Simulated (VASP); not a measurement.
Here is a VASP 6.6.1 calculation.

File INCAR:

```
SYSTEM = GaS
PREC = Accurate
ENCUT = 600
EDIFF = 1E-7
ISMEAR = 0
SIGMA = 0.03
LREAL = .False.
LASPH = .True.
NELM = 80
ALGO = Normal
ISIF = 3
LWAVE = .False.
LCHARG = .False.
GGA = PE
IBRION = 2
NSW = 90
EDIFFG = -0.005
LATTICE_CONSTRAINTS = .TRUE. .TRUE. .FALSE.
```

The input KPOINTS:

```
regular mesh
0
Gamma
  12 12 1
  0 0 0
```

The input POSCAR:

```
GaS                                     
1.0
    3.6268525915      0.0000000000      0.0000000000
   -1.8134262958      3.1409464774      0.0000000000
    0.0000000000      0.0000000000     22.6500000000
  S               Ga            
     2     2
Direct
     0.3333333300000021    0.6666666699999979    0.3974833329025454
     0.3333333300000021    0.6666666699999979    0.6025166670974548
     0.6666666699999979    0.3333333300000021    0.4454204937003599
     0.6666666699999979    0.3333333300000021    0.5545795062996404
```

Potentials or basis: VASP PAW PBE potentials, release 64 (S, Ga_d).

Run with:

```console
$ cat potpaw_PBE.64/S/POTCAR potpaw_PBE.64/Ga_d/POTCAR > POTCAR
$ mpirun -np 1 vasp_std > vasp.out
```

Task: Predict the band gap on the k mesh.

Result: 2.39 eV, indirect (least direct gap 2.50 eV).

Forces in eV/Å, atoms in the order of the input:
```
S    0.000  0.000  0.003
S    0.000  0.000 -0.003
Ga   0.000  0.000  0.002
Ga   0.000  0.000 -0.002
```

Caveat: the relaxation stopped at its first step, so nothing moved. PBE gaps usually lie below the measured ones, often by a third to a half.

Cost: the PBE cell relaxation behind this (4 atoms in its input) took 2.6 min of wall time on one MPI rank of AMD EPYC 9R45 (Zen 5). The host was shared with other jobs, which can slow a run.
